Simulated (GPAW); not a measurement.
Here is a GPAW 26.7.0 calculation.

The input run.py:

```python
from ase import Atoms
from ase.dft.bandgap import bandgap
from ase.io import write
from ase.units import GPa
from gpaw import GPAW, PW

atoms = Atoms(['Bi', 'Ho'],
              cell=[[0.0, 3.114, 3.114],
                    [3.114, 0.0, 3.114],
                    [3.114, 3.114, 0.0]],
              scaled_positions=[[0.5, 0.5, 0.5],
                                [0.0, 0.0, 0.0]],
              pbc=True)
atoms.set_initial_magnetic_moments([0.0, 4.0])

calc = GPAW(mode=PW(800),
            xc='PBE',
            kpts={'size': (7, 7, 7), 'gamma': True},
            occupations={'name': 'fermi-dirac', 'width': 0.05},
            nbands=33,
            convergence={'density': 1e-05, 'energy': 1e-05},
            maxiter=150,
            txt='gpaw.txt')
atoms.calc = calc
energy = atoms.get_potential_energy()
forces = atoms.get_forces()
stress = atoms.get_stress()
calc.write('gs.gpw')
write('result.traj', atoms)
print(f'Energy: {energy:.6f} eV')
print('Forces (eV/A):')
print(forces.round(4))
print('Stress (GPa):', (stress / GPa).round(3))
print('Moments:', calc.get_magnetic_moments().round(3))
print('Fermi level:', round(calc.get_fermi_level(), 4), 'eV')
print(f'Gap: {bandgap(calc)[0]:.4f} eV, direct: {bandgap(calc, direct=True)[0]:.4f} eV')
```

Potentials or basis: GPAW PAW data sets (gpaw-data 1.2.1), pw.

The run is started by

```bash
$ OMP_NUM_THREADS=1 python run.py
```

**Question.** Predict the site moments.

**Answer.** Bi +0.03; Ho +3.58 μB.

**Question.** Predict the pressure.

**Answer.** 4.3 GPa.

**Question.** Predict the net moment.

**Answer.** 3.74 μB per cell.

**Question.** What does it give for the band gap on the k mesh?

**Answer.** None (metal or under the smearing width).

Caveat: one-centre terms of the f shell are cut off; the magnetic or orbital state may not be the lowest; spin-orbit coupling is left out, which moves the levels of the heavy elements; without U or exact exchange the f levels are misplaced, which can close gaps and shift moments and volumes. The state reached can hang on the start; a lower one may exist.

The PBE single point behind this (2 atoms in its input) needed 2.3 min of wall time on one thread of Intel Xeon Platinum 8488C (Sapphire Rapids). The host was shared with other jobs, which can slow a run.
